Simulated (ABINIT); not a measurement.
Crystal: In2Au.

```
Au In
1.0
     0.00000    3.25100    3.25100
     3.25100    0.00000    3.25100
     3.25100    3.25100    0.00000
Au In
1 2
Direct
  0.00000 0.00000 0.00000
  0.75000 0.75000 0.75000
  0.25000 0.25000 0.25000
```

Base run:

| Property | Result |
| --- | --- |
| Program | ABINIT 10.8.3 (patched build) |
| Functional | LDA |
| Potentials or basis | JTH PAW LDA v2.0 |
| Cutoff | 680 eV |
| k mesh | 7 × 7 × 7 |
| Occupations | fermi-dirac, width 0.05 eV |
| Spin | no spin polarisation |

Its results: band gap on the k mesh none (metal or under the smearing width); pressure -1.1 GPa.

Q: The run is repeated on the same cell with these changes: k mesh from 7 × 7 × 7 to 4 × 4 × 4. What comes out?

A: Band gap on the k mesh none (metal or under the smearing width); pressure -1.6 GPa.

Caveats: some runs use coarse meshes.

Not every run made on this cell is shown here.

Wall time of the runs with 3 atoms in the input: LDA single point, 45 s on one thread of Arm Neoverse N1; LDA band structure, 7.8 min on one thread of Arm Neoverse V1. Each time covers all that its run computed. The hosts were shared with other jobs, which can slow a run.
